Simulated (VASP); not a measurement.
AlP under changes of volume

One of the cells (20.903 Å³/atom); the others are scaled copies at fixed shape and fractional positions:

```
CELL_PARAMETERS angstrom
3.88907 0.00000 0.00000
-1.94453 3.36803 0.00000
0.00000 0.00000 6.38344
ATOMIC_POSITIONS crystal
P 0.66667 0.33333 0.87493
P 0.33333 0.66667 0.37493
Al 0.66667 0.33333 0.50007
Al 0.33333 0.66667 0.00007
```

Measurements of this composition are mostly on another form, of space group No. 216.

```yaml
Program: VASP 6.6.1
Functional: PBE
Potentials_or_basis: VASP PAW PBE potentials, release 64 (P, Al)
Cutoff: 520 eV
k_mesh: 8 × 8 × 4
Occupations: fermi-dirac, width 0.05 eV
Spin: no spin polarisation
```

```csv
volume (Å³/atom),energy over the lowest point (meV/atom),pressure (GPa),gap on the mesh (eV),largest force (eV/Å)
19.264,36.30,7.8,1.88,0.012
19.674,19.37,5.5,1.90,0.008
20.084,?,?,?,?
20.903,0.00,-0.2,1.96,0.002
21.313,2.38,-1.7,1.98,0.006
21.723,8.47,-3.1,1.99,0.009
```

Task: What does the run at 20.084 Å³/atom give?

Result: Energy over the lowest point 8.03 meV/atom; pressure 3.4 GPa; gap on the mesh 1.92 eV; largest force 0.004 eV/Å.

Worked out: A Birch-Murnaghan fit of order 3 (a polynomial in V^(-2/3)) to the other rows has its minimum at 20.87 Å³/atom with B0 = V·E''(V) = 83 GPa and B' = 4.2 at fixed shape and positions, which overstates the stiffness. It gives 8.03 meV/atom at 20.084 Å³/atom, against the run's 8.03, and -dE/dV = 3.4 GPa, against 3.4. A straight line through the other rows of the gap, of slope 0.946 eV per unit of ln V, gives 1.92 eV, against the run's 1.92.

Energies are extrapolated to zero smearing.

A mesh can miss the band edges.

Run times: 6 timed runs behind this (PBE equation of state; inputs of 4 atoms) took 19 to 23 s of wall time each (median 23 s), on one MPI rank of AMD EPYC 9R45 (Zen 5). Launch command: `mpirun -np 1 vasp_std > vasp.out`. The hosts were shared, so the times are rough.
